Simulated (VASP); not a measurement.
# Bi2Te2Se in VASP: relaxation of the atoms with PBE

Aim: the relaxation of the atoms of Bi2Te2Se with PBE.

Program: VASP 6.6.1. These are calculated values, not measurements. Logs are shortened: lines on timing, memory, paths and dates and some standing lists are left out, and cuts for length are marked.

### 1 The cell of the first run

The cell holds a slab with vacuum, 10 atoms: a = 4.322 Å, b = 4.322 Å, c = 32.809 Å, α = 90.00°, β = 90.00°, γ = 120.00°.

### 2 Relaxation of the atoms, PBE (the (0 0 1) slab of Bi2Te2Se, cut from the database cell, not relaxed)

Input file INCAR:

```
PREC = Accurate
ENCUT = 520
EDIFF = 1E-7
ISMEAR = 0
SIGMA = 0.05
LREAL = F
LASPH = T
NELM = 100
ALGO = Fast
ISIF = 2
LWAVE = F
LCHARG = F
LDIPOL = T
IDIPOL = 3
DIPOL = 0.5 0.5 0.500
GGA = PE
IBRION = 2
NSW = 40
EDIFFG = -0.005
```

Input file KPOINTS:

```
Automatic mesh
0
Gamma
  7 7 1
```

Input file POSCAR:

```
Bi2Te2Se
1.0
    4.3219375235      0.0000000000      0.0000000000
   -2.1609687617      3.7429076889      0.0000000000
    0.0000000000      0.0000000000     32.8094743886
Te Bi Se
4 4 2
Selective dynamics
Direct
    0.0000000000      0.0000000000      0.2285925069  F F F
    0.3333333333      0.6666666667      0.4487698571  F F F
    0.6666666667      0.3333333333      0.5512301429  T T T
    0.0000000000      0.0000000000      0.7714074931  T T T
    0.3333333333      0.6666666667      0.2821667735  F F F
    0.0000000000      0.0000000000      0.3951955905  F F F
    0.0000000000      0.0000000000      0.6048044095  T T T
    0.6666666667      0.3333333333      0.7178332265  T T T
    0.6666666667      0.3333333333      0.3386811820  F F F
    0.3333333333      0.6666666667      0.6613188180  T T T
```

Potentials or basis: VASP PAW PBE potentials, release 64 (Te, Bi_d, Se).

Command:

```console
$ cat potpaw_PBE.64/Te/POTCAR potpaw_PBE.64/Bi_d/POTCAR potpaw_PBE.64/Se/POTCAR > POTCAR
$ mpirun -np 1 vasp_std > vasp.out
```

OUTCAR:

```text
PREC = Accurate
   ENCUT = 520
   EDIFF = 1E-7
   ISMEAR = 0
   LREAL = F
   LASPH = T
   NELM = 100
   ISIF = 2
   GGA = PE
   IBRION = 2
   NSW = 40
   EDIFFG = -0.005

 ion  position               nearest neighbor table
   1  0.000  0.000  0.229-   5 3.05   5 3.05   5 3.05
   2  0.333  0.667  0.449-   6 3.05   6 3.05   6 3.05
   3  0.667  0.333  0.551-   7 3.05   7 3.05   7 3.05
   4  0.000  0.000  0.771-   8 3.05   8 3.05   8 3.05
   5  0.333  0.667  0.282-   1 3.05   1 3.05   1 3.05   9 3.11   9 3.11   9 3.11
   6  0.000  0.000  0.395-   2 3.05   2 3.05   2 3.05   9 3.11   9 3.11   9 3.11
   7  0.000  0.000  0.605-   3 3.05   3 3.05   3 3.05  10 3.11  10 3.11  10 3.11
   8  0.667  0.333  0.718-   4 3.05   4 3.05   4 3.05  10 3.11  10 3.11  10 3.11
   9  0.667  0.333  0.339-   6 3.11   5 3.11   5 3.11   6 3.11   6 3.11   5 3.11
  10  0.333  0.667  0.661-   7 3.11   8 3.11   8 3.11   7 3.11   7 3.11   8 3.11

  LATTYP: Found a hexagonal cell.
 ALAT       =     4.3219375235
 C/A-ratio  =     7.5913809976

  Lattice vectors:

 A1 = (   4.3219375235,   0.0000000000,   0.0000000000)
 A2 = (  -2.1609687617,   3.7429076889,   0.0000000000)
 A3 = (   0.0000000000,   0.0000000000,  32.8094743886)

Analysis of symmetry for initial positions (statically):
=====================================================================
 Subroutine PRICEL returns:
 Original cell was already a primitive cell.

 Routine SETGRP: Setting up the symmetry group for a
 hexagonal supercell.

 Subroutine GETGRP returns: Found 12 space group operations
 (whereof 12 operations were pure point group operations)
 out of a pool of 24 trial point group operations.

The static configuration has the point symmetry D_3d.

Analysis of symmetry for dynamics (positions and initial velocities):
=====================================================================
 Subroutine PRICEL returns:
 Original cell was already a primitive cell.

 Routine SETGRP: Setting up the symmetry group for a
 hexagonal supercell.

 Subroutine GETGRP returns: Found 12 space group operations
 (whereof 12 operations were pure point group operations)
 out of a pool of 24 trial point group operations.

The dynamic configuration has the point symmetry D_3d.

Analysis of constrained symmetry for selective dynamics:
=====================================================================
 Subroutine PRICEL returns:
 Original cell was already a primitive cell.

 Routine SETGRP: Setting up the symmetry group for a
 hexagonal supercell.

 Subroutine GETGRP returns: Found  6 space group operations
 (whereof  6 operations were pure point group operations)
 out of a pool of 24 trial point group operations.

The constrained configuration has the point symmetry C_3v.

 Subroutine INISYM returns: Found  6 space group operations
 (whereof  6 operations are pure point group operations),
 and found     1 'primitive' translations

----------------------------------------------------------------------------------------

                                     Primitive cell

  volume of cell :     530.7462

  direct lattice vectors                    reciprocal lattice vectors
     4.321937523  0.000000000  0.000000000     0.231377708  0.133585982  0.000000000
    -2.160968762  3.742907689  0.000000000     0.000000000  0.267171964  0.000000000
     0.000000000  0.000000000 32.809474389     0.000000000  0.000000000  0.030479001

  length of vectors
     4.321937523  4.321937523 32.809474389     0.267171964  0.267171964  0.030479001

  position of ions in fractional coordinates (direct lattice)
     0.000000000  0.000000000  0.228592507
     0.333333333  0.666666667  0.448769857
     0.666666667  0.333333333  0.551230143
     0.000000000  0.000000000  0.771407493
     0.333333333  0.666666667  0.282166774
[... 63 lines left out ...]
 SYSTEM =  unknown system
   PREC   = accura    normal or accurate (medium, high low for compatibility)
   ISTART =      0    job   : 0-new  1-cont  2-samecut
   ICHARG =      2    charge: 1-file 2-atom 10-const
   ISPIN  =      1    spin polarized calculation?
   LNONCOLLINEAR =      F non collinear calculations
   LSORBIT =      F    spin-orbit coupling
   LASPH  =      T    aspherical Exc in radial PAW
   ENCUT  =  520.0 eV  38.22 Ry    6.18 a.u.   8.04  8.04 61.00*2*pi/ulx,y,z
   NELM   =    100;   NELMIN=  2; NELMDL= -5     # of ELM steps
   EDIFF  = 0.1E-06   stopping-criterion for ELM
   LREAL  =      F    real-space projection
   EDIFFG = -.5E-02   stopping-criterion for IOM
   NSW    =     40    number of steps for IOM
   IBRION =      2    ionic relax: 0-MD 1-quasi-New 2-CG
   NFREE  =      1    steps in history (QN), initial steepest desc. (CG)
   ISIF   =      2    stress and relaxation
   ISYM   =      2    0-nonsym 1-usesym 2-fastsym
   POTIM  = 0.5000    time-step for ionic-motion
   TEBEG  =    0.0;   TEEND  =   0.0 temperature during run
   PSTRESS=    0.0 pullay stress
   NELECT =      96.0000    total number of electrons
   NUPDOWN=      -1.0000    fix difference up-down
   EMIN   =  10.00;   EMAX   =-10.00  energy-range for DOS
   EFERMI =   0.00;   METHOD = LEGACY
   ISMEAR =     0;   SIGMA  =   0.05  broadening in eV -4-tet -1-fermi 0-gaus
   EFERMI_NEDOS =   21; number of points for ismear=-14 and -15
   IALGO  =     68    algorithm
   IMIX   =      4    mixing-type and parameters
     AMIX     =   0.40;   BMIX     =  1.00
     AMIX_MAG =   1.60;   BMIX_MAG =  1.00
  volume/ion in A,a.u.               =      53.07       358.17
  Fermi-wavevector in a.u.,A,eV,Ry     =   0.925841  1.749585 11.662656  0.857181
  Thomas-Fermi vector in A             =   2.051739
   LORBIT       =      0    0 simple, 1 ext, 2 COOP (PROOUT), +10 PAW based schemes
   GGA     = PE    functional components
   LHFCALC =     F    Hartree Fock is set to
   AEXX    =    0.0000 exact exchange contribution
   IVDW    =     0    specifies the selected vdW correction
   LEPSILON=     F    determine dielectric tensor
   LRPA    =     F    only Hartree local field effects (RPA)
 conjugate gradient relaxation of ions
 non-spin polarized calculation
 RMM-DIIS sequential band-by-band and
 Gauss-broadening in eV      SIGMA  =   0.05
  energy-cutoff  :      520.00
  volume of cell :      530.75
 maximum number of plane-waves:     14312
   NGX = 17   NGY = 17   NGZ =123

--------------------------------------- Ionic step        1  -------------------------------------------

 number of electron      96.0000007 magnetization

 Free energy of the ion-electron system (eV)
  ---------------------------------------------------
  ext. energy  EPLUGINS =         0.00000000
  ---------------------------------------------------
  free energy    TOTEN  =       -38.12694230 eV

  energy without entropy =      -38.12694230  energy(sigma->0) =      -38.12694230

------------------------ aborting loop because EDIFF is reached ----------------------------------------

  FORCE on cell =-STRESS in cart. coord.  units (eV):
  Direction    XX          YY          ZZ          XY          YZ          ZX
  --------------------------------------------------------------------------------------
  -------------------------------------------------------------------------------------
  Total        1.6816865      1.6816865      1.7035104      0.0000000      0.0000000     -0.0000000
  in kB        5.0765510      5.0765510      5.1424314      0.0000000      0.0000000     -0.0000000
  external PRESSURE =       5.0985111 kB  Pullay stress =       0.0000000 kB
[... 209 lines left out ...]
 number of electron      96.0000001 magnetization

------------------------ aborting loop because EDIFF is reached ----------------------------------------

 vacuum level on the upper side and lower side of the slab       (xc-potential included)        -0.015         0.003

  FORCE on cell =-STRESS in cart. coord.  units (eV):
  Direction    XX          YY          ZZ          XY          YZ          ZX
  --------------------------------------------------------------------------------------
  -------------------------------------------------------------------------------------
  Total        1.1453611      1.1453611      0.6603803      0.0000000      0.0000000     -0.0000000
  in kB        3.4575315      3.4575315      1.9935072      0.0000000      0.0000000     -0.0000000
  external PRESSURE =       2.9695234 kB  Pullay stress =       0.0000000 kB
[... 69 lines left out ...]
  FREE ENERGIE OF THE ION-ELECTRON SYSTEM (eV)
  ---------------------------------------------------
  free  energy   TOTEN  =       -38.1320741851 eV

  energy  without entropy=      -38.1320741851  energy(sigma->0) =      -38.13207419

 dipolmoment           0.000000      0.000000      0.001085 electrons x Angstroem

--------------------------------------- Ionic step        8  -------------------------------------------

 number of electron      96.0000001 magnetization

------------------------ aborting loop because EDIFF is reached ----------------------------------------
[... 39 lines left out ...]
--------------------------------------- Ionic step        9  -------------------------------------------

 number of electron      96.0000001 magnetization

 dipolmoment           0.000000      0.000000     -0.000959 electrons x Angstroem

 Free energy of the ion-electron system (eV)
  ---------------------------------------------------
  ext. energy  EPLUGINS =         0.00000000
  ---------------------------------------------------
  free energy    TOTEN  =       -38.13210683 eV

  energy without entropy =      -38.13210683  energy(sigma->0) =      -38.13210683

 E-fermi :   1.2826     XC(G=0):  -6.1239

 val. band max:        1.0616173949   @ k =   0.0000   0.0000   0.0000
 cond. band min:       1.7926440049   @ k =   0.0000   0.0000   0.0000
 fundamental gap:      0.7310266100
 Fermi energy:         1.2826340160

 k-point     1 :       0.0000    0.0000    0.0000
  band No.  band energies     occupation
      1     -21.6026      2.00000
      2     -21.6026      2.00000
      3     -21.5979      2.00000
      4     -21.5979      2.00000
      5     -21.5956      2.00000
      6     -21.5956      2.00000
[... 469 lines left out ...]
     56       4.8820      0.00000
     57       5.1300      0.00000

------------------------ aborting loop because EDIFF is reached ----------------------------------------

 vacuum level on the upper side and lower side of the slab       (xc-potential included)        -0.113        -0.088

  FORCE on cell =-STRESS in cart. coord.  units (eV):
  Direction    XX          YY          ZZ          XY          YZ          ZX
  --------------------------------------------------------------------------------------
  -------------------------------------------------------------------------------------
  Total        1.2433794      1.2433794      0.8712904      0.0000000     -0.0000000     -0.0000000
  in kB        3.7534217      3.7534217      2.6301870      0.0000000     -0.0000000     -0.0000000
  external PRESSURE =       3.3790101 kB  Pullay stress =       0.0000000 kB
[... 25 lines left out ...]
  FREE ENERGIE OF THE ION-ELECTRON SYSTEM (eV)
  ---------------------------------------------------
  free  energy   TOTEN  =       -38.1321068299 eV

  energy  without entropy=      -38.1321068299  energy(sigma->0) =      -38.13210683

 reached required accuracy - stopping structural energy minimisation

 vacuum level on the upper side and lower side of the slab         6.333         6.354
```

Wall time 33 min (1 thread of Intel Xeon Platinum 8488C (Sapphire Rapids), shared host); peak memory 0.72 GiB.

Results:

- Free energy: -38.1321 eV
- Energy gained by relaxing: 0.5 meV/atom
- Ionic steps: 9
- Band gap on the k mesh: 0.73 eV, direct

Step by step:
```csv
step,energy change (eV),largest force (eV/Å),pressure (GPa)
1,0.0000,0.1605,0.51
2,-0.0016,0.1612,0.47
3,-0.0022,0.1619,0.43
4,-0.0030,0.1619,0.42
5,-0.0047,0.1619,0.38
6,-0.0044,0.1620,0.30
7,-0.0051,0.1619,0.34
8,-0.0052,0.1617,0.34
9,-0.0052,0.1620,0.34
```

Final structure:
```yaml
crystal:
  lattice:
    - [4.32194, 0.00000, 0.00000]
    - [-2.16097, 3.74291, 0.00000]
    - [0.00000, 0.00000, 32.80947]
  atoms:
    - { symbol: Te, position: [0.00000, 0.00000, 0.22859] }
    - { symbol: Te, position: [0.33333, 0.66667, 0.44877] }
    - { symbol: Te, position: [0.66667, 0.33333, 0.54988] }
    - { symbol: Te, position: [0.00000, 0.00000, 0.77268] }
    - { symbol: Bi, position: [0.33333, 0.66667, 0.28217] }
    - { symbol: Bi, position: [0.00000, 0.00000, 0.39520] }
    - { symbol: Bi, position: [0.00000, 0.00000, 0.60420] }
    - { symbol: Bi, position: [0.66667, 0.33333, 0.71863] }
    - { symbol: Se, position: [0.66667, 0.33333, 0.33868] }
    - { symbol: Se, position: [0.33333, 0.66667, 0.66135] }
```

Caveat: spin-orbit coupling is left out, which as a rule narrows the gap of such compounds by several tenths of an eV; without dispersion, layers of such crystals drift apart on relaxing, which shifts levels and gaps; volumes and pressures include the vacuum.
